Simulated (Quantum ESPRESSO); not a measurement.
SrC2:

```xyz
3
Lattice="-2.0572 2.0572 3.3830 2.0572 -2.0572 3.3830 2.0572 2.0572 -3.3830" Properties=species:S:1:pos:R:3 pbc="T T T"
Sr    0.0000    0.0000    0.0000
C     0.0000    0.0000    3.9784
C     0.0000    0.0000    2.7876
```

Base run:

| Property | Result |
| --- | --- |
| Program | Quantum ESPRESSO 7.5 |
| Functional | AM05 |
| Potentials or basis | GBRV 1.5 PBE |
| Cutoff | 612 eV |
| Density cutoff | 4898 eV |
| k mesh | 6 × 6 × 6, shifted |
| Occupations | fermi-dirac, width 0.05 eV |
| Spin | no spin polarisation |

Its results: pressure 6.8 GPa; largest force 7.467 eV/Å; electronic dielectric tensor (diagonal) 3.26, 3.26, 3.73.

**Question.** The run is repeated on the same cell with these changes: functional from AM05 to PBE. What comes out?

**Answer.** Pressure 7.5 GPa; largest force 7.024 eV/Å; electronic dielectric tensor (diagonal) 3.22, 3.22, 3.69.

PBE binds less tightly than AM05, so the same cell stands under more pressure.

Caveats: the cell is more than 3 GPa from zero pressure, which shifts response properties; the potentials were made for another functional, which shifts forces and pressure (some runs); forces of over 1 eV/Å show positions far from the minimum, so gaps and moduli don't describe the material at rest (some runs).

Timing: of two timed runs behind this (inputs of 3 atoms), the shorter needed 6.1 min of wall time and the longer 6.3 min, on one thread of Intel Xeon at 2.5 GHz (Skylake/Cascade Lake). The hosts were shared with other jobs.
